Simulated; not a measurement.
## HfV2

Method: PBE, scalar-relativistic; collinear spin; PAW, 420 eV, Γ-centred 8×8×8 mesh, 0.05 eV Gaussian smearing. The datasets are the program's generated set soft_2.

Space group Fd-3m:1 (No. 227). a = 7.319 Å, b = 7.319 Å, c = 7.319 Å, α = 90.00°, β = 90.00°, γ = 90.00°
| atom | site | symmetry | x | y | z |
| --- | --- | --- | --- | --- | --- |
| Hf | 8a | -43m | 0.5000 | 0.0000 | 0.5000 |
| V | 16d | .-3m | 0.1250 | 0.6250 | 0.1250 |

The chain of runs began from a cell as deposited in COD, expanded in volume.

Magnetic state: ferromagnetic, site spin moments V 0.15 μB.

Task: Which orbitals carry the states at the Fermi level, and how many states are there?

Result: Within 0.1 eV of it: V 3d 66 %, Hf 5d 26 % (shares among the projected shells). The density of states at the Fermi level is about 15 states/eV per cell, averaged over 0.3 eV.

Density of states (tetrahedra, averaged over 0.5 eV; states/eV per cell of 6 atoms; energy in eV from the Fermi level):

```tsv
E (eV)	DOS
-5.60	0.5
-5.10	0.7
-4.60	0.9
-4.10	1.0
-3.60	1.5
-3.10	3.8
-2.60	5.0
-2.10	4.4
-1.60	4.3
-1.10	7.5
-0.60	13.4
-0.10	16.7
0.40	3.5
0.90	3.1
1.40	6.2
1.90	8.7
2.40	9.7
2.90	8.5
3.40	4.9
3.90	7.2
4.40	5.9
4.90	4.8
```

 Spin–orbit coupling, which matters for such heavy elements, is left out. The run wasn't fully tested for a lower electronic state. So small a moment in a metal hangs on mesh and smearing, and semilocal functionals can overstate it, so the real crystal may have none. Site moments are of spin, integrated over atomic spheres.

The run behind this (6 atoms in its input, 2 SCF iterations) took 36 s of wall time on 4 threads of Arm Neoverse V2, with a peak memory of 1.1 GiB. The command was `dft run input.yaml --threads 4 --pin off --max-ram 7168MiB --backend cpu --events-out ev --progress --plain --runs-dir out`. The host was shared, and the program was a development build.
